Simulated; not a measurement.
# Fe2O3 (Hematite) (R-3c): band structure with exchange-only PBE

Aim: the band structure of Fe2O3 (Hematite) with exchange-only PBE.

All numbers are computed with an electronic-structure code; they aren't measurements. Logs are shortened: lines on timing, memory, paths and dates and some standing lists are left out, and cuts for length are marked.

### Step 1. The crystal as given

Symmetry: R-3c, No. 167, trigonal system. Conventional cell: a = 5.038 Å, b = 5.038 Å, c = 13.772 Å, α = 90.00°, β = 90.00°, γ = 120.00°. Fe (site symmetry 3) is surrounded by 6 O at 1.95 to 2.12 Å. Around O (site symmetry 2) lie 4 Fe at 1.95 to 2.12 Å.

### Step 2. Band structure, exchange-only PBE, collinear spin, ferromagnetic start

Contents of input.yaml:

```yaml
crystal:
  lattice:
    - [2.519, 1.4543453281, 4.5906666667]
    - [-2.519, 1.4543453281, 4.5906666667]
    - [0.0, -2.9086906562, 4.5906666667]
  atoms:
    - { symbol: Fe, position: [0.3553, 0.3553, 0.3553], spin: 3.0 }
    - { symbol: Fe, position: [0.1447, 0.1447, 0.1447], spin: 3.0 }
    - { symbol: Fe, position: [0.6447, 0.6447, 0.6447], spin: 3.0 }
    - { symbol: Fe, position: [0.8553, 0.8553, 0.8553], spin: 3.0 }
    - { symbol: O, position: [0.5559, 0.25, 0.9441] }
    - { symbol: O, position: [0.25, 0.9441, 0.5559] }
    - { symbol: O, position: [0.9441, 0.5559, 0.25] }
    - { symbol: O, position: [0.4441, 0.75, 0.0559] }
    - { symbol: O, position: [0.75, 0.0559, 0.4441] }
    - { symbol: O, position: [0.0559, 0.4441, 0.75] }
hamiltonian:
  xc: { exchange: pbe, correlation: none }
  pseudopotentials: { kind: paw }
magnetization:
  spin_polarized: true
kpoints:
  mp_grid: { grid: [7, 7, 7] }
  band_path:
    path:
      - [[0.0, 0.0, 0.0], [0.5, 0.0, 0.0], [0.5, 0.2335768627, -0.2335768627]]
      - [[0.7664231373, 0.5, 0.2335768627], [0.5, 0.5, 0.5], [0.0, 0.0, 0.0], [0.3667884314, 0.0, -0.3667884314]]
      - [[0.6332115686, 0.3667884314, 0.0], [0.5, 0.5, 0.0], [0.6332115686, 0.6332115686, 0.2335768627], [0.5, 0.5, 0.5]]
      - [[0.5, 0.0, 0.0], [0.7664231373, 0.3667884314, 0.3667884314]]
    npoints: 10
scf:
  occupations: { method: fermi_dirac, width: 0.05 }
  n_extra_bands: 25
output:
  forces: true
  stress: true
  eigenvalues: true
  fatbands: false
```

Potentials or basis: built-in PAW.

On the command line:

```bash
dft run input.yaml --threads 2 --pin off --max-ram 5120MiB --backend cpu --events-out ev --progress --plain --runs-dir out
```

Standard output:

```text
Warning: RAYON_NUM_THREADS=2 ignored (pool sized by the plan → 2); use --threads N
scf.n_extra_bands = 25 over 50 filled bands (N_el = 100.0): the run solves 75 bands
Engine: dft, aarch64-unknown-linux-gnu
Pseudopotentials: kind: paw
Pseudopotential: Fe, paw, valence charge 16, recommended cutoff 420 eV (normal), Fe.paw
Pseudopotential: O, paw, valence charge 6, recommended cutoff 420 eV (normal), O.paw
Functional definition: unnamed
  exchange = pbe_x
  correlation = 0
Crystal: 10 atoms, lattice volume = 100.907 Å³
Basis set: ecut = 420 eV, 1947 PW (Γ), exchange–correlation on 80×80×80 points (8 copies of the dense FFT grid, shifted against one another)
Bands: 75, of which v1, the nominal top of the filled ones, is band 50 counted from 1 (49 counted from 0)
Symmetry: 12 space group operations
Space group: R-3c (ITA 167), of the structure as read, at distance tolerance 4.7e-5 Å
Magnetic group: BNS 167.103 (UNI 1333), of the structure as read, at distance tolerance 4.7e-5 Å
k-points: 44 of 343
Non-local potential: Fe, projectors of the file, l = 0: 3, l = 1: 2, l = 2: 3, l = 3: 1
Non-local potential: O, projectors of the file, l = 0: 2, l = 1: 2, l = 2: 1
PAW form: soft (Blöchl's): semilocal exchange-correlation on the pseudo side does not see the compensation charge
PAW frozen core: Fe, regenerated for the run's functional, and the local potential with it (the file was generated under x = pbe(κ = 0.804, μ = 0.2195149727645171), c = pbe(β = 0.06672455060314922))
PAW frozen core: O, regenerated for the run's functional, and the local potential with it (the file was generated under x = pbe(κ = 0.804, μ = 0.2195149727645171), c = pbe(β = 0.06672455060314922))
PAW one-centre angular grid: Fe, 590 points (default); XC on 64 Gauss nodes
PAW one-centre angular grid: O, 110 points (default); XC on 64 Gauss nodes
Initial density: superposition of atomic densities (chi_scale 0.1, normalization cell, long waves kept (reshape's long-wave potential 0.00 eV rms))
Starting moments: Σ|m| = 12 μB on 4 of 10 sites
Initial wavefunctions: pseudopotential atomic-orbital guess
Functional: x = pbe(κ = 0.804, μ = 0.2195149727645171), c = none
SCF iter   1: F=—  HF=-21147.480391 eV  |F-HF|=—  |Δ(HF+E_count)|=         —  Δρ=9.74e-2 (↑9.74e-2 ↓3.26e-2)  dr2=7.91e0  dr2_m=2.64e0  M=13.662 μB ∫|m|=13.665 μB  β_m=0.30  ethr=3.10e-3  ⟨swp⟩=5.5  Hψ=23411  notcnv=0  defer=4
Mixer restart at iter 1: flushing history
preconditioner: auto → Kerker (q_TF=auto, 2.724 Å⁻¹)  [metal: Δε(μ)=0.003 eV  Ē_g=13.881 eV  σ=0.050 eV  W_gap=0.02  n_scr=32 (ndim 8)  ℏωp=30.5 eV  f_vac=0.000  D(μ)=13.96/eV (n_scr^D=210)]
spin=Collinear: Kerker preconditioning applied to the charge; magnetization (m = ρ↑ − ρ↓) channel mixes plain (no charge-response kernel on spin).
SCF iter   2: F=—  HF=-21148.316645 eV  |F-HF|=—  |Δ(HF+E_count)|=   8.36e-1  Δρ=7.35e-2 (↑7.35e-2 ↓5.11e-2)  dr2=1.67e0  dr2_m=3.26e0  M=15.173 μB ∫|m|=15.173 μB  β_m=0.61  ethr=3.10e-3  ⟨swp⟩=2.9  Hψ=11808  notcnv=0  defer=1069
[... 11 lines left out ...]
SCF iter  13: F=—  HF=-21148.558324 eV  |F-HF|=—  |Δ(HF+E_count)|=   1.11e-7  Δρ=4.83e-6 (↑3.52e-6 ↓4.83e-6)  dr2=1.66e-8  dr2_m=1.16e-8  M=17.820 μB ∫|m|=17.824 μB  β_m=1.00  ethr=1.34e-10  ⟨swp⟩=2.0  Hψ=9225  notcnv=0  defer=1060
SCF iter  14: F=-21148.558324 eV  HF=-21148.558324 eV  |F-HF|=2.55e-10  |Δ(HF+E_count)|=   7.73e-9  Δρ=7.73e-7 (↑4.75e-7 ↓7.73e-7)  dr2=5.16e-10  dr2_m=2.22e-10  M=17.820 μB ∫|m|=17.823 μB  ethr=1.66e-11  ⟨swp⟩=6.7  Hψ=28157  notcnv=0
SCF 1 converged in 14 iterations: F = -21148.558324 eV  dr2 = 5.16e-10
WARN: an SCF from antiferromagnetic starting moments (-3.82, 3.82, -3.82, 3.82, 0.00, 0.00, 0.00, 0.00, 0.00, 0.00 Bohr magnetons, atom by atom) was not made, by what the run has read of turns of its moments that order reads lower: the deck asks for what bars it, or types moments that do (magnetization.spin_polarized, in the input reference, names some of the keys), or the run goes by scf.lower_state_search: light, the default, which as a rule tries one only behind a close that has lost an order of both signs, or on which an open d or half-filled 4f shell of a PAW file has lost a moment that was set nearer to Hund's than to what is left; or, under a Hubbard U, one that names an f shell that the input leaves bare beside given moments, or a larger moment for a shell of low spin that is given one. standard, with a start from the atoms, tries one behind each close (in a relaxation, ahead of its steps or at their end). To set out from that order, type those moments (crystal.atoms[].spin; where shells were raised to Hund's moment, beside crystal.symmetry.detect: false) under scf.lower_state_search: light. The bands of the close that named these starting moments, or of the one ahead of a search that led to it (under cold or Methfessel-Paxton smearing those of the Gaussian ahead of it) read a cost of -2498.23 meV for the turn to them, carried on from a small turn (-2498.23 by the pairs of d shells alone)
NSCF: frozen V_eff on 94 k-points
SCF converged after 14 iterations
Magnetization: 17.8201 μB (58.9100 up, 41.0900 down)
Absolute magnetization: 17.8235 μB (∫|ρ↑−ρ↓|, with the PAW one-centre terms)
Spin contamination: 0.0967 ħ² per cell (⟨S²⟩ above its minimum at these occupations)
Per-site moments (μB) at R_I (Å): [(3.5377904139810963, 0.802588261669246), (3.537790413981098, 0.8025882616692461), (3.5377904139810967, 0.8025882616692464), (3.537790413981099, 0.8025882616692465), (0.33028811235095856, 0.8025882616692465), (0.33028811235095834, 0.8025882616692464), (0.33028811235095884, 0.8025882616692465), (0.3302881123509587, 0.8025882616692461), (0.3302881123509582, 0.8025882616692461), (0.3302881123509578, 0.802588261669246)]
Free energy (F): -21148.558324 eV
Harris-Foulkes:  -21148.558324 eV  (|F-HF|=2.55e-10)
Internal energy: -21148.476189 eV  (E = F + TS)
E sigma→0 (E₀):  -21148.517257 eV
Entropy (-TS):   -0.082135 eV (-8.214 meV/atom)
Fermi energy:    13.062424 eV
--- Per-component energies (eV) ---
  E_band       = -1150.924511
  E_kinetic    = 2401.132390
  E_local      = -12114.289767  (includes V_loc(G=0)·N_el)
  E_nonlocal   = 1171.313546
  E_hartree    = 4898.445895
  E_xc         = -829.333021
  E_vxc        = -1064.277653  (∫ρ·V_xc dr)
  E_paw        = -6315.594451  (= ΣΔE_a)
  E_vpaw       = -1341.714364  (= ΣTr[D̂ρ^β])
  E_aug_tail   = 0.018945  (compensation charges beyond the density's cutoff)
  E_ewald      = -10360.247639
  E_core_change = 0.077914  (= ΣΔE_core)
  E_smearing   = -0.082135  (= −TS)
  E_closure    = -0.000000  (closes the sum)
  Σ components = -21148.558324   (vs F -21148.558324, Δ=0.00e0)
--- Forces (eV/Å), atoms counted from 1 ---
  atom   1  Fe     0.00000000    -0.00000000    -0.19002169
  atom   2  Fe     0.00000000     0.00000000     0.19002169
  atom   3  Fe    -0.00000000     0.00000000     0.19002169
  atom   4  Fe    -0.00000000    -0.00000000    -0.19002169
  atom   5  O      0.07245129     0.12548931    -0.00000000
  atom   6  O      0.07245129    -0.12548931     0.00000000
  atom   7  O     -0.14490257     0.00000000     0.00000000
  atom   8  O     -0.07245129    -0.12548931     0.00000000
  atom   9  O     -0.07245129     0.12548931    -0.00000000
  atom  10  O      0.14490257    -0.00000000     0.00000000
  max |Σ_I F_I| component: 8.33e-17 eV/Å
--- Stress (GPa, compression-positive) ---
       27.823154      -0.000000       0.000000
        0.000000      27.823154      -0.000000
        0.000000      -0.000000      24.495994
  P = ⅓ Tr σ = 26.7141 GPa (267.141 kbar)
--- Band table (eV; the first three rows and the last of 88) ---
  k-point 0 ↑: bands = ["-77.7737", "-77.7712", "-77.7697", "-77.7675", "-43.8584", "-43.8584", "-43.8563", "-43.8563", "-43.8363", "-43.8363", "-43.8319", "-43.8319", "-43.7833", "-43.7769", "-43.7548", "-43.7541", "-6.9116", "-5.3842", "-5.3211", "-5.3211", "-5.2847", "-5.2847", "5.2961", "6.1066", "6.1066", "6.1340", "6.1340", "6.3960", "6.8503", "6.8503", "7.0279", "7.0279", "7.1313", "8.1555", "8.1555", "8.2687", "8.5697", "8.7832", "8.7832", "8.8530", "8.8530", "9.0182", "9.2830", "9.2830", "9.3893", "9.3893", "9.4202", "9.4444", "10.2425", "10.8993", "10.8993", "11.4791", "11.6203", "11.6203", "12.0632", "12.0632", "12.8844", "12.8844", "13.4583", "13.4583", "16.9774", "20.9520", "23.0121", "23.2153", "24.2721", "24.2820", "24.2820", "24.8511", "24.8511", "24.9266", "25.3325", "25.5532", "25.5532", "26.8162", "26.8162"]
  k-point 1 ↑: bands = ["-77.7735", "-77.7711", "-77.7698", "-77.7678", "-43.8585", "-43.8581", "-43.8567", "-43.8553", "-43.8361", "-43.8358", "-43.8337", "-43.8318", "-43.7827", "-43.7770", "-43.7549", "-43.7543", "-6.8349", "-5.4290", "-5.3437", "-5.3337", "-5.3043", "-5.2856", "5.3549", "6.0596", "6.0826", "6.1996", "6.2152", "6.2277", "6.8125", "6.9117", "6.9213", "7.1139", "7.2078", "7.8564", "8.0826", "8.4618", "8.4997", "8.7835", "8.8333", "8.8662", "8.9305", "9.1545", "9.1987", "9.2400", "9.3802", "9.4056", "9.5653", "9.7219", "10.2160", "10.8225", "10.8268", "11.3102", "11.5566", "11.6228", "12.1147", "12.1710", "12.8589", "12.8768", "13.3016", "13.3477", "17.3803", "21.2648", "22.7255", "22.8239", "23.5329", "23.7532", "24.6247", "24.7078", "25.2317", "25.4117", "25.6455", "25.7413", "25.7829", "27.0047", "27.1386"]
  k-point 2 ↑: bands = ["-77.7729", "-77.7709", "-77.7700", "-77.7683", "-43.8586", "-43.8585", "-43.8567", "-43.8518", "-43.8384", "-43.8365", "-43.8343", "-43.8317", "-43.7812", "-43.7774", "-43.7552", "-43.7546", "-6.6179", "-5.6303", "-5.3593", "-5.3586", "-5.3263", "-5.2935", "5.4708", "5.9552", "6.1048", "6.1695", "6.2149", "6.3523", "6.7845", "6.8261", "6.8293", "7.1756", "7.4695", "7.6006", "7.9887", "8.1925", "8.6319", "8.6717", "8.7784", "8.9291", "8.9493", "9.0450", "9.2661", "9.3890", "9.5303", "9.6052", "9.9443", "10.0482", "10.1988", "10.4644", "10.6491", "11.1017", "11.6578", "11.6602", "12.2343", "12.3471", "12.7492", "12.8143", "12.9973", "13.0495", "18.3672", "21.8215", "22.1035", "22.1898", "22.7100", "23.4864", "24.6435", "24.9805", "25.0605", "25.4010", "25.7645", "26.7383", "26.7437", "27.2819", "27.9033"]
  k-point 43 ↓: bands = ["-72.7679", "-72.7677", "-72.7634", "-72.7632", "-38.9758", "-38.9742", "-38.9694", "-38.9679", "-38.9442", "-38.9428", "-38.9406", "-38.9383", "-38.9048", "-38.9039", "-38.8788", "-38.8786", "-5.5293", "-5.4237", "-4.6589", "-4.6139", "-4.5605", "-4.5299", "7.2074", "7.2880", "7.5892", "7.6965", "8.0451", "8.1311", "8.1639", "8.3265", "8.5729", "8.6514", "8.8202", "8.8961", "9.9597", "10.0658", "10.2580", "10.3822", "10.5490", "10.7263", "13.3369", "13.3680", "13.4287", "13.4292", "13.5916", "13.6230", "13.7355", "13.7625", "13.8861", "13.9683", "14.0894", "14.1755", "15.0189", "15.1110", "15.2946", "15.4114", "15.6797", "15.8409", "16.0658", "16.1301", "20.6500", "20.9305", "24.1724", "24.4318", "24.7295", "25.1959", "25.3558", "25.9037", "26.1250", "26.3331", "27.4874", "27.8459", "27.8890", "28.2775", "28.3290"]
```

Wall time 74 s (2 threads of Arm Neoverse V1, shared host); peak memory 0.83 GiB.

What came out:

```yaml
Free_energy: -21148.5583 eV
Pressure: 26.7 GPa
Largest_force: 0.190 eV/Å
Band_gap_on_the_k_mesh: none (metal or under the smearing width)
Net_moment: 17.82 μB per cell
Absolute_moment: 17.82 μB per cell
Site_moments: Fe +3.54; O +0.33 μB
```

Forces on the atoms (eV/Å):
```
Fe   0.000  0.000 -0.190
Fe   0.000  0.000  0.190
Fe   0.000  0.000  0.190
Fe   0.000  0.000 -0.190
O    0.072  0.125  0.000
O    0.072 -0.125  0.000
O   -0.145  0.000  0.000
O   -0.072 -0.125  0.000
O   -0.072  0.125  0.000
O    0.145  0.000  0.000
```

Stress tensor (GPa, compression positive):
```
27.82  0.00  0.00
 0.00 27.82  0.00
 0.00  0.00 24.50
```

Levels at the corners of the path, in eV from the Fermi level:
Spin up:
| point | band 56 | band 57 | band 58 | band 59 | band 60 | band 61 | band 62 | band 63 |
| --- | --- | --- | --- | --- | --- | --- | --- | --- |
| Γ | -1.00 | -0.18 | -0.18 | 0.40 | 0.40 | 3.91 | 7.89 | 9.95 |
| L | -0.77 | -0.62 | -0.62 | -0.18 | -0.18 | 7.15 | 7.15 | 8.73 |
| B1 | -0.96 | -0.26 | -0.26 | 0.03 | 0.03 | 7.98 | 7.98 | 8.21 |
| B | -0.96 | -0.26 | -0.26 | 0.03 | 0.03 | 7.98 | 7.98 | 8.21 |
| Z | -1.30 | -0.08 | -0.08 | -0.08 | -0.08 | 6.48 | 6.48 | 10.52 |
| Γ | -1.00 | -0.18 | -0.18 | 0.40 | 0.40 | 3.91 | 7.89 | 9.95 |
| X | -0.58 | -0.51 | -0.15 | -0.03 | 0.14 | 7.77 | 7.85 | 7.87 |
| Q | -0.58 | -0.51 | -0.15 | -0.03 | 0.14 | 7.77 | 7.85 | 7.87 |
| F | -1.07 | -0.42 | -0.05 | 0.03 | 0.15 | 7.63 | 7.78 | 8.94 |
| P1 | -0.83 | -0.40 | -0.34 | -0.09 | 0.14 | 7.86 | 7.90 | 8.09 |
| Z | -1.30 | -0.08 | -0.08 | -0.08 | -0.08 | 6.48 | 6.48 | 10.52 |
| L | -0.77 | -0.62 | -0.62 | -0.18 | -0.18 | 7.15 | 7.15 | 8.73 |
| P | -0.83 | -0.40 | -0.34 | -0.09 | 0.14 | 7.86 | 7.90 | 8.09 |
Spin down:
| point | band 38 | band 39 | band 40 | band 41 | band 42 | band 43 | band 44 | band 45 |
| --- | --- | --- | --- | --- | --- | --- | --- | --- |
| Γ | -2.05 | -2.05 | -2.03 | 0.06 | 0.10 | 0.10 | 0.44 | 0.44 |
| L | -2.92 | -2.07 | -2.07 | -0.12 | -0.12 | 0.57 | 0.57 | 0.75 |
| B1 | -2.78 | -2.26 | -2.26 | -0.08 | -0.08 | 0.31 | 0.31 | 0.59 |
| B | -2.78 | -2.26 | -2.26 | -0.08 | -0.08 | 0.31 | 0.31 | 0.59 |
| Z | -2.56 | -2.56 | -2.56 | 0.37 | 0.37 | 0.37 | 0.37 | 0.58 |
| Γ | -2.05 | -2.05 | -2.03 | 0.06 | 0.10 | 0.10 | 0.44 | 0.44 |
| X | -2.54 | -2.48 | -2.09 | -0.19 | -0.09 | 0.32 | 0.33 | 0.56 |
| Q | -2.54 | -2.48 | -2.09 | -0.19 | -0.09 | 0.32 | 0.33 | 0.56 |
| F | -2.84 | -2.59 | -2.17 | -0.04 | 0.00 | 0.17 | 0.23 | 0.50 |
| P1 | -2.66 | -2.65 | -2.17 | -0.02 | 0.07 | 0.14 | 0.37 | 0.62 |
| Z | -2.56 | -2.56 | -2.56 | 0.37 | 0.37 | 0.37 | 0.37 | 0.58 |
| L | -2.92 | -2.07 | -2.07 | -0.12 | -0.12 | 0.57 | 0.57 | 0.75 |
| P | -2.66 | -2.65 | -2.17 | -0.02 | 0.07 | 0.14 | 0.37 | 0.62 |

Caveat: the magnetic or orbital state may not be the lowest; so large a pressure means that the cell lies far from this level's equilibrium, or that cutoff or potentials fall short; the pressure holds a Pulay correction of +0.8 GPa for the finite cutoff; semilocal functionals often make such compounds metallic where correlation or magnetic order opens a gap, which also shifts bond lengths; only a ferromagnetic start was run, and an antiferromagnetic order may lie lower in energy; the PAW data sets come from PBE, with cores solved anew for the run's functional, which leaves a small shift of forces and pressure.
